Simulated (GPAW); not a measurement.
# NbC (Niobocarbide) (Fm-3m) in GPAW: a series of runs

The runs below take NbC (Niobocarbide) through band structure, equation of state, with LDA, C09-vdW, r2SCAN+U, SOGGA.

Program: GPAW 26.7.0. These are calculated values, not measurements. Logs are shortened: lines on timing, memory, paths and dates and some standing lists are left out, and cuts for length are marked. The log counts tension as positive stress, the text compression.

## 1. Starting point

The structure is cubic, space group Fm-3m (No. 225). The conventional cell has a = 4.469 Å, b = 4.469 Å, c = 4.469 Å, α = 90.00°, β = 90.00°, γ = 90.00°. Around Nb (site symmetry m-3m) lie 6 C at 2.23 Å. C (site symmetry m-3m) is surrounded by 6 Nb at 2.23 Å.

## 2. Band structure, LDA, spin-orbit coupling, no magnetisation

The input, run.py:

```python
import numpy as np
from ase.dft.bandgap import bandgap
from ase.io import read, write
from ase.units import GPa
from gpaw import GPAW, PW
from gpaw.spinorbit import soc_eigenstates

atoms = read('NbC.cif')

calc = GPAW(mode=PW(800),
            xc='LDA',
            kpts={'size': (8, 8, 8), 'gamma': True},
            occupations={'name': 'fermi-dirac', 'width': 0.05},
            nbands=19,
            convergence={'density': 1e-05, 'energy': 1e-05},
            maxiter=150,
            txt='gpaw.txt')
atoms.calc = calc
energy = atoms.get_potential_energy()
forces = atoms.get_forces()
stress = atoms.get_stress()
calc.write('gs.gpw')
write('result.traj', atoms)
print(f'Energy: {energy:.6f} eV')
print('Forces (eV/A):')
print(forces.round(4))
print('Stress (GPa):', (stress / GPa).round(3))
print('Fermi level:', round(calc.get_fermi_level(), 4), 'eV')
print(f'Gap: {bandgap(calc)[0]:.4f} eV, direct: {bandgap(calc, direct=True)[0]:.4f} eV')

path = atoms.cell.bandpath('GXWKGLUWLK,UX', npoints=100, eps=1e-4)
bs_calc = calc.fixed_density(kpts=path, symmetry='off', nbands=28,
                             convergence={'bands': 'CBM+6.0', 'eigenstates': 1e-6}, txt='bands.txt')
bs = bs_calc.band_structure()
bs.write('bs.json')
print(f'Gap on the path: {bandgap(bs_calc)[0]:.4f} eV')

soc = soc_eigenstates(bs_calc, theta=0, phi=0)
np.savetxt('soc_bands.dat', soc.eigenvalues(), fmt='%.4f')
mesh = soc_eigenstates('gs.gpw', theta=0, phi=0)
np.savetxt('soc_mesh.dat', mesh.eigenvalues(), fmt='%.4f')
print('Fermi level with spin-orbit coupling:', round(mesh.fermi_level, 4), 'eV')
```

The input, NbC.cif:

```cif
data_NbC
_cell_length_a 3.16013092
_cell_length_b 3.16013092
_cell_length_c 3.16013092
_cell_angle_alpha 60.00000000
_cell_angle_beta 60.00000000
_cell_angle_gamma 60.00000000
_space_group_name_H-M_alt 'P1'
_space_group_name_Hall 'P 1'
_space_group_IT_number 1
loop_
_space_group_symop_operation_xyz
'x,y,z'
loop_
_atom_site_label
_atom_site_type_symbol
_atom_site_symmetry_multiplicity
_atom_site_Wyckoff_symbol
_atom_site_fract_x
_atom_site_fract_y
_atom_site_fract_z
_atom_site_occupancy
Nb1 Nb 1 a 0.0000000000 0.0000000000 0.0000000000 1
C1 C 1 a 0.5000000000 0.5000000000 0.5000000000 1
```

Potentials or basis: the program's PAW data sets (release 1.2.1) made for this functional, pw.

Launch:

```
OMP_NUM_THREADS=1 python run.py
```

gpaw.txt:

```text
__  _  _
 | _ |_)|_||  |
 |__||  | ||/\| - 26.7.0

Input parameters:
  mode=PW(ecut=800.0),
  convergence={'density': 1e-05, 'energy': 1e-05},
  kpts=MonkhorstPack(size=(8, 8, 8), gamma=True),
  maxiter=150,
  nbands=19,
  occupations=Occupations(name='fermi-dirac', width=0.05),
  xc=XC(name='LDA')

Diagonalizing LCAO Hamiltonian
Converting LCAO to pw mode

                 C

       Nb

Atoms  # Å, Bohr magnetons
|   | symbol |        x |        y |        z |    initial magnetic moments |
|---|--------|----------|----------|----------|-----------------------------|
| 0 |     Nb | 0.000000 | 0.000000 | 0.000000 | ( 0.0000,  0.0000,  0.0000) |
| 1 |      C | 3.160131 | 1.824502 | 1.290118 | ( 0.0000,  0.0000,  0.0000) |

Unit cell  # Å
| periodic |        x |        y |        z |  lengths |    angles |
|----------|----------|----------|----------|----------|-----------|
|      yes | 3.160131 | 0.000000 | 0.000000 | 3.160131 | 60.000000 |
|      yes | 1.580065 | 2.736754 | 0.000000 | 3.160131 | 60.000000 |
|      yes | 1.580065 | 0.912251 | 2.580236 | 3.160131 | 60.000000 |

Number of symmetries: 48
Symmetry operations  # r_c * U_cc + t_c -> r_c
|    | kind |            matrix            |
|----|------|------------------------------|
|  0 |  σ   |  1, 0, 0,  1, 0,-1,  1,-1, 0 |
|  1 |  C2  |  1, 0, 0,  1,-1, 0,  1, 0,-1 |
|  2 |  E   |  1, 0, 0,  0, 1, 0,  0, 0, 1 |
|  3 |  σ   |  1, 0, 0,  0, 0, 1,  0, 1, 0 |
|  4 |  C4  |  1, 0,-1,  1, 0, 0,  1,-1, 0 |
|  5 |  S6  |  1, 0,-1,  1,-1, 0,  1, 0, 0 |
|  6 |  σ   |  1, 0,-1,  0, 1,-1,  0, 0,-1 |
|  7 |  C3  |  1, 0,-1,  0, 0,-1,  0, 1,-1 |
|  8 |  S6  |  1,-1, 0,  1, 0, 0,  1, 0,-1 |
|  9 |  C4  |  1,-1, 0,  1, 0,-1,  1, 0, 0 |
| 10 |  C3  |  1,-1, 0,  0,-1, 1,  0,-1, 0 |
| 11 |  σ   |  1,-1, 0,  0,-1, 0,  0,-1, 1 |
| 12 |  σ   |  0, 1, 0,  1, 0, 0,  0, 0, 1 |
| 13 |  C4  |  0, 1, 0,  0, 1,-1, -1, 1, 0 |
| 14 |  C3  |  0, 1, 0,  0, 0, 1,  1, 0, 0 |
| 15 |  S6  |  0, 1, 0, -1, 1, 0,  0, 1,-1 |
| 16 |  C2  |  0, 1,-1,  1, 0,-1,  0, 0,-1 |
| 17 |  σ   |  0, 1,-1,  0, 1, 0, -1, 1, 0 |
| 18 |  S4  |  0, 1,-1,  0, 0,-1,  1, 0,-1 |
| 19 |  C4  |  0, 1,-1, -1, 1, 0,  0, 1, 0 |
| 20 |  C3  |  0, 0, 1,  1, 0, 0,  0, 1, 0 |
| 21 |  σ   |  0, 0, 1,  0, 1, 0,  1, 0, 0 |
| 22 |  S6  |  0, 0, 1,  0,-1, 1, -1, 0, 1 |
| 23 |  C4  |  0, 0, 1, -1, 0, 1,  0,-1, 1 |
| 24 |  S4  |  0, 0,-1,  1, 0,-1,  0, 1,-1 |
| 25 |  C3  |  0, 0,-1,  0, 1,-1,  1, 0,-1 |
| 26 |  C2  |  0, 0,-1,  0,-1, 0, -1, 0, 0 |
| 27 |  S6  |  0, 0,-1, -1, 0, 0,  0,-1, 0 |
| 28 |  S4  |  0,-1, 1,  1,-1, 0,  0,-1, 0 |
| 29 |  C4  |  0,-1, 1,  0, 0, 1, -1, 0, 1 |
| 30 |  C2  |  0,-1, 1,  0,-1, 0,  1,-1, 0 |
| 31 |  σ   |  0,-1, 1, -1, 0, 1,  0, 0, 1 |
| 32 |  C3  |  0,-1, 0,  1,-1, 0,  0,-1, 1 |
| 33 |  S6  |  0,-1, 0,  0, 0,-1, -1, 0, 0 |
| 34 |  S4  |  0,-1, 0,  0,-1, 1,  1,-1, 0 |
| 35 |  C2  |  0,-1, 0, -1, 0, 0,  0, 0,-1 |
| 36 |  C2  | -1, 1, 0,  0, 1, 0,  0, 1,-1 |
| 37 |  S6  | -1, 1, 0,  0, 1,-1,  0, 1, 0 |
| 38 |  S4  | -1, 1, 0, -1, 0, 1, -1, 0, 0 |
| 39 |  C3  | -1, 1, 0, -1, 0, 0, -1, 0, 1 |
| 40 |  S6  | -1, 0, 1,  0, 0, 1,  0,-1, 1 |
| 41 |  C2  | -1, 0, 1,  0,-1, 1,  0, 0, 1 |
| 42 |  C3  | -1, 0, 1, -1, 1, 0, -1, 0, 0 |
| 43 |  S4  | -1, 0, 1, -1, 0, 0, -1, 1, 0 |
| 44 |  C2  | -1, 0, 0,  0, 0,-1,  0,-1, 0 |
| 45 |  i   | -1, 0, 0,  0,-1, 0,  0, 0,-1 |
| 46 |  σ   | -1, 0, 0, -1, 1, 0, -1, 0, 1 |
| 47 |  C2  | -1, 0, 0, -1, 0, 1, -1, 1, 0 |

BZ-sampling:
  Number of BZ points: 512
  Number of IBZ points: 29

  Monkhorst-Pack size: [8, 8, 8]
  Monkhorst-Pack shift: [0.0625, 0.0625, 0.0625]

K-points  # in reciprocal-cell coordinates
|     |                                coordinates |     weight |
|-----|--------------------------------------------|------------|
|   0 | (  0.00000000,   0.00000000,   0.00000000) | 0.00195312 |
|   1 | (  0.12500000,   0.12500000,   0.00000000) | 0.01171875 |
|   2 | (  0.12500000,   0.12500000,   0.12500000) | 0.01562500 |
|   3 | (  0.25000000,   0.12500000,   0.12500000) | 0.02343750 |
|   4 | (  0.25000000,   0.25000000,   0.00000000) | 0.01171875 |
|   5 | (  0.25000000,   0.25000000,   0.12500000) | 0.04687500 |
|   6 | (  0.25000000,   0.25000000,   0.25000000) | 0.01562500 |
|   7 | (  0.37500000,   0.25000000,  -0.37500000) | 0.04687500 |
|   8 | (  0.37500000,   0.25000000,   0.12500000) | 0.04687500 |
|   9 | (  0.37500000,   0.25000000,   0.25000000) | 0.04687500 |
| ... |                                            |            |
|  28 | (  0.50000000,   0.50000000,   0.50000000) | 0.00781250 |

Plane wave coefficients: 1162
Cutoff: 800.0 eV

Spin-components: 1 (collinear spins)
Bands:           19
Projectors:      11
Spin-degeneracy: 2
Datatype:        complex128

Parallelization:
  kpt:    1
  domain: 1
  band:   1

Density:
  Valence electrons: 17.0
  Components: 1
  Grid points: [21 21 21]
  Charge: 0.0  # |e|

Potential:
  Grid points: [21 21 21]

species:
  Nb:
    name:    Niobium
    Z:       41.0
    valence: 13
    core:    28
    charge:  0.0  # [|e|]
    compensation charges:
      type: gauss
      rc: 0.40  # [Å]
      lmax: 2
    cutoffs:
      filter: 2.35  # [Å]
      core: 1.51  # [Å]
    projectors
    | kind |    occ | energy [eV] | rcut [Å] |
    |------|--------|-------------|----------|
    |   4s |  2.000 |     -58.430 |    1.323 |
    |   5s |  1.000 |      -4.193 |    1.323 |
    |   4p |  6.000 |     -34.616 |    1.323 |
    |   5p |  0.000 |      -1.221 |    1.323 |
    |   4d |  4.000 |      -3.208 |    1.244 |
    |    d |        |      24.003 |    1.244 |

    Using partial waves for Nb as LCAO basis

  C:
    name:    Carbon
    Z:       6.0
    valence: 4
    core:    2
    charge:  0.0  # [|e|]
    compensation charges:
      type: gauss
      rc: 0.20  # [Å]
      lmax: 2
    cutoffs:
      filter: 1.14  # [Å]
      core: 1.14  # [Å]
    projectors
    | kind |    occ | energy [eV] | rcut [Å] |
    |------|--------|-------------|----------|
    |   2s |  2.000 |     -13.639 |    0.635 |
    |   2p |  2.000 |      -5.414 |    0.635 |
    |    s |        |      13.573 |    0.635 |
    |    p |        |      21.797 |    0.635 |
    |    d |        |       0.000 |    0.635 |

    Using partial waves for C as LCAO basis

Reference energy: -104814.332596  # eV

eigensolver:
  PPCG
  Converge bands: occupied
  niter=2

density mixing:
  MSR1-Mixer
  Pratt-step length: 0.05
  Maximum mixing coefficient: 0.75
  Old densities: 10
  SVD Regularization: 0.005
  Good broyden scale: 1.0
  Trust region scale: 1.0
  Backstep threshold: 4.0
  History deletion threshold: 6.0
  Fourier metric: weight=20.0, sigma=0.015

occupation numbers:
  Fermi-Dirac:
    width: 0.0500  # eV

poisson solver:
  ecut: 6400.0  # eV

xc functional:
  name: None

convergence criteria:
- Maximum integral of absolute [dens]ity change: 1e-05 electrons / valence electron
- Maximum [total energy] change in last 3 cyles: 1e-05 eV / valence electron
- Maximum integral of absolute [eigenst]ate change: 4e-08 eV^2 / valence electron
maximum number of iterations: 150

SCF iterations
|iter     | |      energy | eigst |  dens |
|---------|-|-------------|-------|-------|
|iter:   1| |  -26.723885 | +0.10 |       |
|iter:   2| |  -25.559539 | -2.17 | -0.73 |
|iter:   3| |  -22.908848 | -1.14 | -0.80 |
|iter:   4| |  -22.887677 | -2.91 | -1.60 |
|iter:   5| |  -22.883865 | -3.14 | -1.85 |
|iter:   6| |  -22.883488 | -4.78 | -2.75 |
|iter:   7| |  -22.883496 | -6.10 | -3.23 |
|iter:   8| |  -22.883496c| -7.97c| -4.02 |
|iter:   9| |  -22.883496c| -7.56c| -4.84 |
|iter:  10| |  -22.883496c| -8.97c| -5.81c|

Converged in 10 steps
Energy contributions relative to reference atoms: (reference = -104814.332596)

Energy contributions:
  Kinetic:           6.728753
  Coulomb:         -12.406083
  Zero:             -0.149962
  External:          0.000000
  Xc:              -17.052973
  Entropy:          -0.006463
  Spinorbit:         0.000000
  ----------------------------
  Free energy:     -22.886728
  Extrapolated:    -22.883496

dipole moment: (-23.200493, -13.394811, -9.471562)  # |e|*Ang

Fermi level: 13.132
Eigenvalues  # (at kpt = [0.000, 0.000, 0.000])
| band index |      eig [eV] | occ [0-2] |
|------------|---------------|-----------|
|          0 |       -42.593 |     2.000 |
|        ... |               |           |
|          3 |       -18.391 |     2.000 |
|          4 |        -0.272 |     2.000 |
|          5 |        11.685 |     2.000 |
|          6 |        11.685 |     2.000 |
|          7 |        11.685 |     2.000 |
|          8 |        12.807 |     1.997 |
[... 8 lines left out ...]
|         17 |        35.294 |     0.000 |
|         18 |        39.248 |     0.000 |

No gap
No difference between direct/indirect transitions

Forces  # eV/Ang
|        x |        y |       z |
|----------|----------|---------|
|  0.00000 | -0.00000 | 0.00000 |  # Nb   0
| -0.00000 |  0.00000 | 0.00000 |  # C    1

Stress tensor  # eV/Ang^3
|         x |         y |         z |
|-----------|-----------|-----------|
|  0.070094 | -0.000000 | -0.000000 |
| -0.000000 |  0.070094 | -0.000000 |
| -0.000000 | -0.000000 |  0.070094 |

# Writing to gs.gpw (mode='')
```

Run time: 33 s. Hardware: 1 thread of Arm Neoverse V2, shared host; peak memory 0.31 GiB.

What came out:

* Free energy: -22.8867 eV
* Pressure: -11.2 GPa
* Band gap along the path: none (metal or under the smearing width)

Levels at the corners of the path, in eV from the Fermi level:
| point | band 14 | band 15 | band 16 | band 17 | band 18 | band 19 |
| --- | --- | --- | --- | --- | --- | --- |
| Γ | -1.48 | -1.38 | -1.38 | -0.37 | -0.37 | -0.30 |
| X | -3.94 | -1.48 | -1.48 | -1.33 | -1.33 | 1.87 |
| W | -4.56 | -4.39 | -4.39 | 1.41 | 1.41 | 1.41 |
| K | -4.31 | -3.59 | -3.59 | -0.43 | -0.43 | 2.35 |
| Γ | -1.48 | -1.38 | -1.38 | -0.37 | -0.37 | -0.30 |
| L | -5.23 | -5.20 | -5.20 | 2.00 | 2.00 | 2.00 |
| U | -4.31 | -3.59 | -3.59 | -0.43 | -0.43 | 2.35 |
| W | -4.56 | -4.39 | -4.39 | 1.41 | 1.41 | 1.41 |
| L | -5.23 | -5.20 | -5.20 | 2.00 | 2.00 | 2.00 |
| K | -4.31 | -3.59 | -3.59 | -0.43 | -0.43 | 2.35 |
| U | -4.31 | -3.59 | -3.59 | -0.43 | -0.43 | 2.35 |
| X | -3.94 | -1.48 | -1.48 | -1.33 | -1.33 | 1.87 |

Caveat: spin-orbit coupling was added after a scalar SCF, so levels and gaps hold it while energy, forces, pressure and moments don't; this program's spin-orbit splittings come out too wide for heavy elements.

## 3. Band structure, C09-vdW, spin-orbit coupling, no magnetisation

Edit run.py of step 2 so:

```diff
@@ -1,5 +1,5 @@
 import numpy as np
+from ase import Atoms
 from ase.dft.bandgap import bandgap
-from ase.io import read, write
-from ase.units import GPa
+from ase.io import write
 from gpaw import GPAW, PW
@@ -7,6 +7,12 @@
 
-atoms = read('NbC.cif')
+atoms = Atoms(['Nb', 'C'],
+              cell=[[0.0, 2.23455, 2.23455],
+                    [2.23455, 0.0, 2.23455],
+                    [2.23455, 2.23455, 0.0]],
+              scaled_positions=[[0.0, 0.0, 0.0],
+                                [0.5, 0.5, 0.5]],
+              pbc=True)
 
 calc = GPAW(mode=PW(800),
-            xc='LDA',
+            xc={'name': 'C09-vdW', 'backend': 'libvdwxc'},
             kpts={'size': (8, 8, 8), 'gamma': True},
@@ -20,3 +26,2 @@
 forces = atoms.get_forces()
-stress = atoms.get_stress()
 calc.write('gs.gpw')
@@ -26,3 +31,2 @@
 print(forces.round(4))
-print('Stress (GPa):', (stress / GPa).round(3))
 print('Fermi level:', round(calc.get_fermi_level(), 4), 'eV')
@@ -30,3 +34,3 @@
 
-path = atoms.cell.bandpath('GXWKGLUWLK,UX', npoints=100, eps=1e-4)
+path = atoms.cell.bandpath('GXWKGLUWLK,UX', npoints=60, eps=1e-4)
 bs_calc = calc.fixed_density(kpts=path, symmetry='off', nbands=28,
```

Potentials or basis: GPAW PAW data sets (gpaw-data 1.2.1), pw.

Launch:

```
OMP_NUM_THREADS=1 python run.py
```

gpaw.txt:

```text
__  _  _
 | _ |_)|_||  |
 |__||  | ||/\| - 26.7.0

Input parameters:
  mode=PW(ecut=800.0),
  convergence={'density': 1e-05, 'energy': 1e-05},
  kpts=MonkhorstPack(size=(8, 8, 8), gamma=True),
  maxiter=150,
  nbands=19,
  occupations=Occupations(name='fermi-dirac', width=0.05),
  xc=XC(name='C09-vdW', backend='libvdwxc')

Diagonalizing LCAO Hamiltonian
Converting LCAO to pw mode

              C

       Nb

Atoms  # Å, Bohr magnetons
|   | symbol |        x |        y |        z |    initial magnetic moments |
|---|--------|----------|----------|----------|-----------------------------|
| 0 |     Nb | 0.000000 | 0.000000 | 0.000000 | ( 0.0000,  0.0000,  0.0000) |
| 1 |      C | 2.234550 | 2.234550 | 2.234550 | ( 0.0000,  0.0000,  0.0000) |

Unit cell  # Å
| periodic |        x |        y |        z |  lengths |    angles |
|----------|----------|----------|----------|----------|-----------|
|      yes | 0.000000 | 2.234550 | 2.234550 | 3.160131 | 60.000000 |
|      yes | 2.234550 | 0.000000 | 2.234550 | 3.160131 | 60.000000 |
|      yes | 2.234550 | 2.234550 | 0.000000 | 3.160131 | 60.000000 |

Number of symmetries: 48
[... 196 lines left out ...]
|iter:   6| |   20.733815 | -4.80 | -2.74 |
|iter:   7| |   20.733792 | -6.15 | -3.24 |
|iter:   8| |   20.733792c| -7.25 | -3.92 |
|iter:   9| |   20.733791c| -7.66c| -4.89 |
|iter:  10| |   20.733791c| -8.96c| -5.75c|

Converged in 10 steps
Energy contributions relative to reference atoms: (reference = -104933.775905)

Energy contributions:
  Kinetic:          10.573624
  Coulomb:         -16.028857
  Zero:             -0.132403
  External:          0.000000
  Xc:               26.324663
  Entropy:          -0.006471
  Spinorbit:         0.000000
  ----------------------------
  Free energy:      20.730556
  Extrapolated:     20.733791

dipole moment: (-16.359174, -16.359174, -16.359174)  # |e|*Ang

Fermi level: 13.317
Eigenvalues  # (at kpt = [0.000, 0.000, 0.000])
| band index |      eig [eV] | occ [0-2] |
|------------|---------------|-----------|
|          0 |       -42.553 |     2.000 |
|        ... |               |           |
|          3 |       -18.346 |     2.000 |
|          4 |        -0.172 |     2.000 |
|          5 |        11.878 |     2.000 |
|          6 |        11.878 |     2.000 |
|          7 |        11.878 |     2.000 |
|          8 |        12.994 |     1.997 |
[... 8 lines left out ...]
|         17 |        35.345 |     0.000 |
|         18 |        39.575 |     0.000 |

No gap
No difference between direct/indirect transitions

Forces  # eV/Ang
|       x |        y |        z |
|---------|----------|----------|
| 0.00000 | -0.00000 | -0.00000 |  # Nb   0
| 0.00000 |  0.00000 |  0.00000 |  # C    1

# Writing to gs.gpw (mode='')
```

Wall time 26 s (1 thread of Arm Neoverse V2, shared host); peak memory 0.29 GiB.

What came out:

```
Free energy             : 20.7306 eV
Band gap along the path : none (metal or under the smearing width)
```

Levels at the corners of the path, in eV from the Fermi level:
| point | band 15 | band 16 | band 17 | band 18 | band 19 | band 20 |
| --- | --- | --- | --- | --- | --- | --- |
| Γ | -1.38 | -1.38 | -0.37 | -0.37 | -0.30 | -0.30 |
| X | -1.49 | -1.49 | -1.34 | -1.34 | 1.86 | 1.86 |
| W | -4.41 | -4.41 | 1.41 | 1.41 | 1.41 | 1.41 |
| K | -3.59 | -3.59 | -0.42 | -0.42 | 2.33 | 2.33 |
| Γ | -1.38 | -1.38 | -0.37 | -0.37 | -0.30 | -0.30 |
| L | -5.20 | -5.20 | 1.98 | 1.98 | 1.98 | 1.98 |
| U | -3.59 | -3.59 | -0.42 | -0.42 | 2.33 | 2.33 |
| W | -4.41 | -4.41 | 1.41 | 1.41 | 1.41 | 1.41 |
| L | -5.20 | -5.20 | 1.98 | 1.98 | 1.98 | 1.98 |
| K | -3.59 | -3.59 | -0.42 | -0.42 | 2.33 | 2.33 |
| U | -3.59 | -3.59 | -0.42 | -0.42 | 2.33 | 2.33 |
| X | -1.49 | -1.49 | -1.34 | -1.34 | 1.86 | 1.86 |

Caveat: spin-orbit coupling was added after a scalar SCF, so levels and gaps hold it while energy, forces, pressure and moments don't; this program's spin-orbit splittings come out too wide for heavy elements; the PAW data sets were made with another functional, which shifts forces and pressure a little.

[end of part 1 of 2]
